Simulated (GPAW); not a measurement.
Li2Se:

```
CELL_PARAMETERS angstrom
0.00000 3.00250 3.00250
3.00250 0.00000 3.00250
3.00250 3.00250 0.00000
ATOMIC_POSITIONS crystal
Se 0.00000 0.00000 0.00000
Li 0.75000 0.75000 0.75000
Li 0.25000 0.25000 0.25000
```

* Program: GPAW 26.7.0
* Task: single point
* Functional: PBE
* Potentials or basis: GPAW PAW data sets (gpaw-data 1.2.1)
* Cutoff: 800 eV
* Basis: pw
* k mesh: 8 × 8 × 8
* Occupations: fermi-dirac, width 0.05 eV
* Spin: no spin polarisation

On this cell: pressure 0.4 GPa; largest force zero by symmetry; band gap on the k mesh 2.97 eV, indirect (least direct gap 3.38 eV).

The same run follows on a disturbed copy (atoms moved at random, drawn with an rms of 0.05 Å):

```
Se Li
1.0
     0.00000    3.00250    3.00250
     3.00250    0.00000    3.00250
     3.00250    3.00250    0.00000
Se Li
1 2
Direct
  0.99757 0.99080 0.00374
  0.75222 0.75467 0.74806
  0.25245 0.24241 0.26134
```

What changes?

The energy moves by +2.1 meV/atom; pressure 0.4 GPa; largest force 0.160 eV/Å; band gap on the k mesh 2.93 eV, indirect (least direct gap 3.34 eV).

Forces in eV/Å, atoms in the order of the input:
```
Se   0.084  0.063  0.121
Li  -0.039  0.024 -0.118
Li  -0.045 -0.088 -0.003
```

Stress tensor (GPa, compression positive):
```
 0.42  0.15 -0.12
 0.15  0.43  0.01
-0.12  0.01  0.42
```

A k mesh can miss the band edges.

Time and hardware: of two timed runs behind this (PBE single point; inputs of 3 atoms), the shorter needed 7.6 s of wall time and the longer 49 s, on one thread of AMD EPYC 9R45 (Zen 5). The hosts were shared with other jobs.
